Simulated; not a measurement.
# CaNi2 under changes of volume

One of the cells (15.073 Å³/atom); the others are scaled copies at fixed shape and fractional positions:

```
CELL_PARAMETERS angstrom
0.00000 3.56266 3.56266
3.56266 0.00000 3.56266
3.56266 3.56266 0.00000
ATOMIC_POSITIONS crystal
Ni 0.12500 0.12500 0.62500
Ni 0.12500 0.62500 0.12500
Ni 0.62500 0.12500 0.12500
Ni 0.12500 0.12500 0.12500
Ca 0.75000 0.75000 0.75000
Ca 0.50000 0.50000 0.50000
```

The cell is a database's computed one.

| Quantity | Value |
| --- | --- |
| Program | unnamed code |
| Functional | PBE |
| Potentials or basis | built-in PAW |
| Cutoff | 420 eV (not typed: the program's choice for these potentials) |
| k mesh | 7 × 7 × 7 |
| Occupations | fermi-dirac, width 0.05 eV |
| Spin | collinear spin, ferromagnetic start |
| Starting moments | [1.0, 1.0, 1.0, 1.0, 0.0, 0.0] μB |

```csv
volume (Å³/atom),energy over the lowest point (meV/atom),pressure (GPa)
14.169,?,?
14.470,23.02,7.6
14.772,11.14,5.2
15.073,3.63,3.0
15.375,0.04,1.0
15.676,0.00,-0.8
15.978,3.14,-2.4
```

Question: What does the run at 14.169 Å³/atom give?

Answer: Energy over the lowest point 39.76 meV/atom; pressure 10.3 GPa.

Worked out: A Birch-Murnaghan fit of order 3 (a polynomial in V^(-2/3)) to the other rows has its minimum at 15.53 Å³/atom with B0 = V·E''(V) = 92 GPa and B' = 4.3. It gives 39.70 meV/atom at 14.169 Å³/atom, against the run's 39.76, and -dE/dV = 10.3 GPa, against 10.3.

Energies are extrapolated to zero smearing.

Caveats: the starting moments weren't kept.

Run times: 7 timed runs behind this (PBE single point; inputs of 6 atoms) took 13 to 16 s of wall time each (median 14 s), on 2 threads of Arm Neoverse V1. Launch command: `dft run input.yaml --threads 2 --pin off --max-ram 5120MiB --backend cpu --events-out ev --progress --plain --runs-dir out`. The hosts were shared, and the program was a development build.
